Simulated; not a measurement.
Write the native input for the program that does the following.

```yaml
Task: band structure
Functional: r2SCAN
Potentials_or_basis: built-in PAW
Cutoff: "500 eV (not typed: the program's choice for these potentials)"
k_mesh: 10 × 10 × 10
Occupations: fermi-dirac, width 0.05 eV
Spin: no spin polarisation
Path: "[[\"G\", \"X\", \"Y\", \"S\", \"G\", \"Z\", \"S1\", \"N\", \"P\", \"Y1\", \"Z\"], [\"X\", \"P\"]]"
Points_for_each_segment_of_the_path: 14
```

Crystal: BaO2.

```xyz
3
Lattice="-1.9008 1.9008 3.3893 1.9008 -1.9008 3.3893 1.9008 1.9008 -3.3893" Properties=species:S:1:pos:R:3 pbc="T T T"
Ba    0.0000    0.0000    0.0000
O     0.0000    0.0000    4.1302
O     0.0000    0.0000    2.6484
```

One way to write it, as run:

input.yaml

```yaml
crystal:
  lattice:
    - [-1.9008, 1.9008, 3.3893]
    - [1.9008, -1.9008, 3.3893]
    - [1.9008, 1.9008, -3.3893]
  atoms:
    - { symbol: Ba, position: [0.0, 0.0, 0.0] }
    - { symbol: O, position: [0.6093, 0.6093, 0.0] }
    - { symbol: O, position: [0.3907, 0.3907, 0.0] }
hamiltonian:
  xc: r2scan
  pseudopotentials: { kind: paw }
kpoints:
  mp_grid: { grid: [10, 10, 10] }
  band_path:
    path:
      - [[0.0, 0.0, 0.0], [0.0, 0.0, 0.5], [-0.1572616499, 0.1572616499, 0.5], [-0.3286308249, 0.3286308249, 0.3286308249], [0.0, 0.0, 0.0], [0.5, 0.5, -0.5], [0.3286308249, 0.6713691751, -0.3286308249], [0.0, 0.5, 0.0], [0.25, 0.25, 0.25], [0.5, 0.5, -0.1572616499], [0.5, 0.5, -0.5]]
      - [[0.0, 0.0, 0.5], [0.25, 0.25, 0.25]]
    npoints: 14
scf:
  occupations: { method: fermi_dirac, width: 0.05 }
  n_extra_bands: 7
output:
  forces: true
  stress: true
  eigenvalues: true
  fatbands: false
  write_density: true
  write_potential: true
  elf: true
  volumetric_format: npy
```

Potentials or basis: built-in PAW.

Command:

```bash
$ dft run input.yaml --threads 2 --pin off --max-ram 5632MiB --backend cpu --events-out ev --progress --plain --runs-dir out
```

Results of the run:

```
Pressure                : 1.1 GPa
Largest force           : 0.129 eV/Å
Band gap on the k mesh  : 2.69 eV, direct
Band gap along the path : 2.69 eV, direct
```

Caveat: spin-orbit coupling is left out, which moves the levels of the heavy elements; the PAW data sets come from PBE, with cores solved anew for the run's functional, which leaves a small shift of forces and pressure.

Wall time 13 s on 2 threads of AMD EPYC 7R43 64-Core Processor (Zen 3), on a shared host, peak memory 0.58 GiB.
